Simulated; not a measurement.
# Mg2Ge (Fm-3m): further runs, part 2 of 2

The steps go on from the part before.

**5. Single point, PBE**

The input, input.yaml:

```yaml
crystal:
  lattice:
    - [0.0, 3.189, 3.189]
    - [3.189, 0.0, 3.189]
    - [3.189, 3.189, 0.0]
  atoms:
    - { symbol: Ge, position: [0.0, 0.0, 0.0] }
    - { symbol: Mg, position: [0.75, 0.75, 0.75] }
    - { symbol: Mg, position: [0.25, 0.25, 0.25] }
hamiltonian:
  xc: pbe
  pseudopotentials: { kind: paw }
kpoints:
  mp_grid: { grid: [7, 7, 7] }
scf:
  occupations: { method: gaussian, width: 0.027 }
output:
  forces: true
  stress: true
  eigenvalues: true
```

Potentials or basis: built-in PAW.

Started as:

```console
dft run input.yaml --threads 2 --pin off --max-ram 5632MiB --backend cpu --events-out ev --progress --plain --runs-dir out
```

Log:

```text
Warning: RAYON_NUM_THREADS=2 ignored (pool sized by the plan → 2); use --threads N
Engine: dft, x86_64-unknown-linux-gnu
Pseudopotentials: kind: paw
Pseudopotential: Ge, paw, valence charge 14, recommended cutoff 420 eV (normal), Ge.paw
Pseudopotential: Mg, paw, valence charge 10, recommended cutoff 420 eV (normal), Mg.paw
Functional definition: PBE
  parameter kappa = 0.804
  parameter beta = 0.06672455060314922
  exchange = pbe_x(kappa = kappa, mu = beta*pi^2/3)
  correlation = pbe_c(beta = beta)
Crystal: 3 atoms, lattice volume = 64.862 Å³
Basis set: ecut = 420 eV, 1243 PW (Γ), exchange–correlation on 64×64×64 points (8 copies of the dense FFT grid, shifted against one another)
Bands: 21, of which v1, the nominal top of the filled ones, is band 17 counted from 1 (16 counted from 0)
Symmetry: 48 space group operations
Space group: Fm-3m (ITA 225), of the structure as read, at distance tolerance 4.0e-5 Å
k-points: 20 of 343
Non-local potential: Ge, projectors of the file, l = 0: 2, l = 1: 2, l = 2: 3, l = 3: 1
Non-local potential: Mg, projectors of the file, l = 0: 3, l = 1: 2, l = 2: 1
PAW form: soft (Blöchl's): semilocal exchange-correlation on the pseudo side does not see the compensation charge
PAW one-centre angular grid: Ge, 590 points (default); XC on 64 Gauss nodes
PAW one-centre angular grid: Mg, 110 points (default); XC on 64 Gauss nodes
Initial density: superposition of atomic densities (neutral atoms: chi_scale 0, normalization atom), corrected by the library's trained network
Initial wavefunctions: pseudopotential atomic-orbital guess
Functional: x = pbe(κ = 0.804, μ = 0.2195149727645171), c = pbe(β = 0.06672455060314922)
SCF iter   1: F=—  HF=-8143.410555 eV  |F-HF|=—  |Δ(HF+E_count)|=         —  Δρ=4.43e-3  dr2=3.34e-2  ethr=1.77e-3  ⟨swp⟩=6.0  Hψ=1843  notcnv=0
preconditioner: auto → none  [insulator: Δε(μ)=0.205 eV  Ē_g=7.379 eV  σ=0.027 eV  W_gap=1.00  n_scr=14 (ndim 8)  ℏωp=13.0 eV  f_vac=0.038  D(μ)=0.00/eV (n_scr^D=0)  ε∞_Penn≈4.1]
SCF iter   2: F=—  HF=-8143.401336 eV  |F-HF|=—  |Δ(HF+E_count)|=   9.22e-3  Δρ=1.33e-3  dr2=1.20e-3  ethr=9.82e-5  ⟨swp⟩=2.2  Hψ=740  notcnv=0
SCF iter   3: F=—  HF=-8143.401291 eV  |F-HF|=—  |Δ(HF+E_count)|=   4.45e-5  Δρ=7.48e-4  dr2=3.01e-4  ethr=3.53e-6  ⟨swp⟩=2.0  Hψ=590  notcnv=0
SCF iter   4: F=—  HF=-8143.401365 eV  |F-HF|=—  |Δ(HF+E_count)|=   7.40e-5  Δρ=1.77e-4  dr2=2.20e-5  ethr=8.86e-7  ⟨swp⟩=2.0  Hψ=600  notcnv=0
SCF iter   5: F=—  HF=-8143.401364 eV  |F-HF|=—  |Δ(HF+E_count)|=   1.36e-6  Δρ=1.84e-5  dr2=1.45e-7  ethr=6.48e-8  ⟨swp⟩=2.0  Hψ=600  notcnv=0
SCF iter   6: F=-8143.401364 eV  HF=-8143.401364 eV  |F-HF|=9.75e-9  |Δ(HF+E_count)|=   2.05e-7  Δρ=3.70e-6  dr2=5.78e-9  ethr=2.94e-10  ⟨swp⟩=5.1  Hψ=1693  notcnv=0
SCF 1 converged in 6 iterations: F = -8143.401364 eV  dr2 = 5.78e-9
SCF converged after 6 iterations
Free energy (F): -8143.401364 eV
Harris-Foulkes:  -8143.401364 eV  (|F-HF|=9.75e-9)
Internal energy: -8143.401364 eV  (E = F + TS)
E sigma→0 (E₀):  -8143.401364 eV
Fermi energy:    7.069092 eV
--- Per-component energies (eV) ---
  E_band       = -851.083830
  E_kinetic    = 263.460131
  E_local      = -5735.450460  (includes V_loc(G=0)·N_el)
  E_nonlocal   = 609.308693
  E_hartree    = 2260.614749
  E_xc         = -133.900153
  E_vxc        = -139.955587  (∫ρ·V_xc dr)
  E_paw        = -2604.904096  (= ΣΔE_a)
  E_vpaw       = -369.676392  (= ΣTr[D̂ρ^β])
  E_aug_tail   = 0.000324  (compensation charges beyond the density's cutoff)
  E_ewald      = -2802.530551
  E_smearing   = -0.000000  (= −TS)
  E_closure    = 0.000000  (closes the sum)
  Σ components = -8143.401364   (vs F -8143.401364, Δ=0.00e0)
--- Forces (eV/Å), atoms counted from 1 ---
  atom   1  Ge    -0.00000000     0.00000000    -0.00000000
  atom   2  Mg     0.00000000     0.00000000    -0.00000000
  atom   3  Mg     0.00000000    -0.00000000    -0.00000000
  max |Σ_I F_I| component: 8.33e-17 eV/Å
--- Stress (GPa, compression-positive) ---
        1.025440      -0.000000      -0.000000
       -0.000000       1.025440       0.000000
        0.000000      -0.000000       1.025440
  P = ⅓ Tr σ = 1.0254 GPa (10.254 kbar)
--- Band table (eV; the first three rows and the last of 20) ---
  k-point 0: bands = ["-69.1564", "-69.1535", "-35.9158", "-35.9158", "-35.9158", "-35.9019", "-35.9019", "-35.9019", "-16.7232", "-16.7232", "-16.7232", "-16.7058", "-16.7058", "-2.8258", "6.9299", "6.9299", "6.9299", "7.9903", "9.7586", "9.7586", "9.7586"]
  k-point 1: bands = ["-69.1563", "-69.1536", "-35.9151", "-35.9151", "-35.9151", "-35.9027", "-35.9026", "-35.9026", "-16.7232", "-16.7230", "-16.7230", "-16.7057", "-16.7057", "-2.6562", "5.3417", "6.7334", "6.7334", "8.5927", "10.0953", "10.0953", "10.4198"]
  k-point 2: bands = ["-69.1558", "-69.1540", "-35.9134", "-35.9132", "-35.9132", "-35.9048", "-35.9046", "-35.9046", "-16.7232", "-16.7226", "-16.7226", "-16.7057", "-16.7057", "-2.1958", "3.5065", "6.4127", "6.4127", "8.2507", "10.1071", "10.1071", "12.0075"]
  k-point 19: bands = ["-69.1550", "-69.1549", "-35.9185", "-35.9173", "-35.9110", "-35.9070", "-35.9008", "-35.8997", "-16.7232", "-16.7224", "-16.7212", "-16.7060", "-16.7051", "-1.1362", "3.1010", "3.2635", "4.6638", "8.8801", "10.6084", "11.2395", "11.4657"]
```

It took 0.47 s on 2 threads of Intel Xeon 6975P-C (Granite Rapids), shared host; peak memory 0.39 GiB.

Results:

| Quantity | Value |
| --- | --- |
| Free energy | -8143.4014 eV |
| Pressure | 1.0 GPa |
| Band gap on the k mesh | 0.28 eV, indirect (least direct gap 1.06 eV) |

Caveat: odd divisions of the mesh miss points on the zone boundary, where band edges often lie, so the gap on the mesh can be too wide.

**6. Single point, PBE**

Changes to input.yaml since step 5:

```diff
@@ -15,3 +15,3 @@
 scf:
-  occupations: { method: gaussian, width: 0.027 }
+  occupations: { method: gaussian, width: 0.028 }
 output:
@@ -20 +20,5 @@
   eigenvalues: true
+  write_density: true
+  write_potential: true
+  elf: true
+  volumetric_format: npy
```

Potentials or basis: built-in PAW.

Started as:

```console
dft run input.yaml --threads 2 --pin off --max-ram 5632MiB --backend cpu --events-out ev --progress --plain --runs-dir out
```

Log:

```text
Warning: RAYON_NUM_THREADS=2 ignored (pool sized by the plan → 2); use --threads N
Engine: dft, x86_64-unknown-linux-gnu
Pseudopotentials: kind: paw
Pseudopotential: Ge, paw, valence charge 14, recommended cutoff 420 eV (normal), Ge.paw
Pseudopotential: Mg, paw, valence charge 10, recommended cutoff 420 eV (normal), Mg.paw
Functional definition: PBE
  parameter kappa = 0.804
  parameter beta = 0.06672455060314922
  exchange = pbe_x(kappa = kappa, mu = beta*pi^2/3)
  correlation = pbe_c(beta = beta)
Crystal: 3 atoms, lattice volume = 64.862 Å³
Basis set: ecut = 420 eV, 1243 PW (Γ), exchange–correlation on 64×64×64 points (8 copies of the dense FFT grid, shifted against one another)
[... 37 lines left out ...]
  E_aug_tail   = 0.000324  (compensation charges beyond the density's cutoff)
  E_ewald      = -2802.530551
  E_smearing   = -0.000000  (= −TS)
  E_closure    = -0.000000  (closes the sum)
  Σ components = -8143.401364   (vs F -8143.401364, Δ=0.00e0)
--- Forces (eV/Å), atoms counted from 1 ---
  atom   1  Ge    -0.00000000     0.00000000    -0.00000000
  atom   2  Mg    -0.00000000     0.00000000    -0.00000000
  atom   3  Mg    -0.00000000     0.00000000    -0.00000000
  max |Σ_I F_I| component: 1.02e-16 eV/Å
--- Stress (GPa, compression-positive) ---
        1.025440      -0.000000       0.000000
       -0.000000       1.025440      -0.000000
        0.000000       0.000000       1.025440
  P = ⅓ Tr σ = 1.0254 GPa (10.254 kbar)
--- Band table (eV; the first three rows and the last of 20) ---
  k-point 0: bands = ["-69.1564", "-69.1535", "-35.9158", "-35.9158", "-35.9158", "-35.9019", "-35.9019", "-35.9019", "-16.7232", "-16.7232", "-16.7232", "-16.7058", "-16.7058", "-2.8258", "6.9299", "6.9299", "6.9299", "7.9903", "9.7586", "9.7586", "9.7586"]
  k-point 1: bands = ["-69.1563", "-69.1536", "-35.9151", "-35.9151", "-35.9151", "-35.9027", "-35.9026", "-35.9026", "-16.7232", "-16.7230", "-16.7230", "-16.7057", "-16.7057", "-2.6562", "5.3417", "6.7334", "6.7334", "8.5927", "10.0953", "10.0953", "10.4198"]
  k-point 2: bands = ["-69.1558", "-69.1540", "-35.9134", "-35.9132", "-35.9132", "-35.9048", "-35.9046", "-35.9046", "-16.7232", "-16.7226", "-16.7226", "-16.7057", "-16.7057", "-2.1958", "3.5065", "6.4127", "6.4127", "8.2507", "10.1071", "10.1071", "12.0075"]
  k-point 19: bands = ["-69.1550", "-69.1549", "-35.9185", "-35.9173", "-35.9110", "-35.9070", "-35.9008", "-35.8997", "-16.7232", "-16.7224", "-16.7212", "-16.7060", "-16.7051", "-1.1362", "3.1010", "3.2635", "4.6638", "8.8801", "10.6084", "11.2395", "11.4657"]
```

rho_z.tsv:

```text
# z_ang	rho[e/angstrom^3]
# format = dft-planar-average/11
# lattice	0.000000000	3.189000000	3.189000000
# lattice	3.189000000	0.000000000	3.189000000
# lattice	3.189000000	3.189000000	0.000000000
# sites	3
# site	32	0.000000000	0.000000000	0.000000000
# site	12	4.783500000	4.783500000	4.783500000
# site	12	1.594500000	1.594500000	1.594500000
0.000000	1.143958e0
0.140935	1.021267e0
0.281870	7.537540e-1
0.422806	5.261156e-1
0.563741	4.426551e-1
0.704676	5.057084e-1
[... 24 lines left out ...]
4.228057	7.537540e-1
4.368992	1.021267e0
```

v_z.tsv:

```text
# z_ang	v_es[eV]	v_tot[eV]
# format = dft-planar-average/11
# xc	pbe
# density_cutoff_ev	1680
# datasets	Ge=:simpson_from_first_knot:soft	Mg=:simpson_from_first_knot:soft
# lattice	0.000000000	3.189000000	3.189000000
# lattice	3.189000000	0.000000000	3.189000000
# lattice	3.189000000	3.189000000	0.000000000
# sites	3
# site	32	0.000000000	0.000000000	0.000000000
# site	12	4.783500000	4.783500000	4.783500000
# site	12	1.594500000	1.594500000	1.594500000
0.000000	8.223204e-1	-9.195370e0
0.140935	8.574574e-1	-9.166676e0
0.281870	9.030803e-1	-9.111583e0
0.422806	8.560814e-1	-9.100517e0
0.563741	6.892813e-1	-9.153987e0
0.704676	4.947557e-1	-9.178082e0
[... 24 lines left out ...]
4.228057	9.030803e-1	-9.111583e0
4.368992	8.574574e-1	-9.166676e0
```

Wall time 0.59 s (2 threads of Intel Xeon 6975P-C (Granite Rapids), shared host); peak memory 0.39 GiB.

What came out:

- Free energy: -8143.4014 eV
- Pressure: 1.0 GPa
- Band gap on the k mesh: 0.28 eV, indirect (least direct gap 1.06 eV)

Caveat: odd divisions of the mesh miss points on the zone boundary, where band edges often lie, so the gap on the mesh can be too wide.

**7. The runs side by side**

| task | level | cell | smearing | gap on the mesh (eV) | pressure (GPa) | relaxed volume (Å³/atom) |
| --- | --- | --- | --- | --- | --- | --- |
| relaxation of cell and atoms | revPBE+D4 | relaxed | fermi-dirac 0.05 eV | 0.29 | 0.0 | 21.41 |
| relaxation of cell and atoms | BLYP+D3(BJ) | relaxed | fermi-dirac 0.05 eV | 0.53 | 0.0 | 20.24 |
| relaxation of cell and atoms | BLYP+D4 | relaxed | fermi-dirac 0.05 eV | 0.56 | 0.0 | 21.20 |
| single point | PBE | as given | gaussian 0.027 eV | 0.28 | 1.0 | - |
| single point | PBE | as given | gaussian 0.028 eV | 0.28 | 1.0 | - |

Alike in all rows: potentials or basis built-in PAW; no spin polarisation; k mesh 7 × 7 × 7; cutoff (eV) 420.

Caveats: odd divisions of the mesh miss points on the zone boundary, where band edges often lie, so the gap on the mesh can be too wide; the plane-wave basis is chosen anew once the cell has moved, so the energies of steps on either side of that aren't comparable (some runs); the PAW data sets come from PBE, with cores solved anew for the run's functional, which leaves a small shift of forces and pressure (some runs).

Total energies depend on the potentials used, so only differences within one code and one set of settings carry meaning.
